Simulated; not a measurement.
**AgPdO₂: what symmetry allows forces and stress to be**

```xyz
4
Lattice="3.0545 0.0000 0.0000 0.0000 3.2801 0.0000 0.0000 0.0000 5.3869" Properties=species:S:1:pos:R:3 pbc="T T T"
Ag    1.5272    1.5550    2.6935
Pd    0.0000    0.1459    0.0000
O     1.5272   -0.0304    1.3897
O     1.5272   -0.0304    3.9972
```

The calculation used DFT PBEsol, scalar-relativistic, plane waves, PAW.

Plane waves to 420 eV, a k mesh through Γ of 14×12×8 on the computed 4-atom cell and Gaussian smearing (0.10 eV); no spin polarisation.

This distorted cell has space group Pmm2, with 4 operations.

Without a calculation: in which directions can each atom feel a force?

A force must be left unchanged by every operation that keeps its atom in place, so it lies in the space that those operations leave fixed. Atoms that the group maps onto each other feel forces of one size.
```
atom site symmetry operations at the site equivalent to atom allowed force (Cartesian)
 Ag1            mm2                       4                   1                   along (0.00, 1.00, 0.00)
 Pd2            mm2                       4                   2                   along (0.00, 1.00, 0.00)
  O3            m..                       2                   3  in the plane normal to (1.00, 0.00, 0.00)
  O4            m..                       2                   3  in the plane normal to (1.00, 0.00, 0.00)
```

That leaves 4 independent force components of 12, tied by 1 condition that the forces sum to zero, so 3 remain. A relaxation in this cell that keeps the symmetry moves the atoms in these directions alone.

And the stress tensor?

It must be invariant under the point group, which leaves 3 independent components: yz, xz, xy vanish.

Do the computed values obey this?

Yes. Forces (eV/Å):
```
Ag1  0.000  0.933  0.000
Pd2  0.000 -1.387  0.000
O3   0.000  0.227 -1.385
O4   0.000  0.227  1.385
```

Stress (GPa, compression positive, xx yy zz yz xz xy): -8.63 4.11 -3.34 0.00 0.00 0.00. The program imposes the same operations on density, forces and stress, so this confirms the analysis and is no independent test of the calculation.

Spin polarisation was left out, and a magnetic state may lie lower.

Timing: the PBEsol single point behind this (4 atoms in its input) took 65 s of wall time on one thread (processor not recorded). Launch command: `dft run input.yaml --threads 1 --pin off --max-ram 1331MiB --backend cpu --events-out ev --progress --plain --runs-dir out`. The program was a development build.
